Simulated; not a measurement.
The system is BiTe3.

```xyz
4
Lattice="2.1584 1.2462 8.2915 -2.1584 1.2462 8.2915 0.0000 -2.4923 8.2915" Properties=species:S:1:pos:R:3 pbc="T T T"
Bi    0.0000    0.0000   15.1097
Te    0.0000    0.0000    4.8461
Te    0.0000    0.0000    0.5652
Te    0.0000    0.0000   19.3157
```

The cell comes from a database or a generator and needn't be the stable form of this composition.

Base run:

* Program: an electronic-structure code
* Functional: PBEsol
* Potentials or basis: built-in PAW
* Cutoff: 420 eV (not typed: the program's choice for these potentials)
* k mesh: 7 × 7 × 7
* Occupations: fermi-dirac, width 0.05 eV
* Spin: spin-orbit coupling, no magnetisation

Its results: band gap on the k mesh none (metal or under the smearing width); pressure -1.9 GPa; largest force 0.104 eV/Å.

**Question.** The run is repeated on the same cell with these changes: functional from PBEsol to PBE; spin from spin-orbit coupling, no magnetisation to no spin polarisation; potential files from those of the base run to others of the same set. What comes out?

**Answer.** Band gap on the k mesh none (metal or under the smearing width); pressure 0.0 GPa; largest force 0.072 eV/Å.

Several settings changed at once, so the effect can't be laid on one alone.

Caveats: the PAW data sets come from PBE, with cores solved anew for the run's functional, which leaves a small shift of forces and pressure (some runs); spin-orbit coupling is left out, which moves the levels of the heavy elements (some runs).

Wall time of the runs with 4 atoms in the input: PBE band structure, 52 s; PBEsol band structure with spin-orbit coupling, 5.4 min. They ran on 2 threads of Intel Xeon at 2.5 GHz (Skylake/Cascade Lake). Launch command: `dft run input.yaml --threads 2 --pin off --max-ram 5632MiB --backend cpu --events-out ev --progress --plain --runs-dir out`. Each time covers all that its run computed. The hosts were shared with other jobs. The program was a development build.
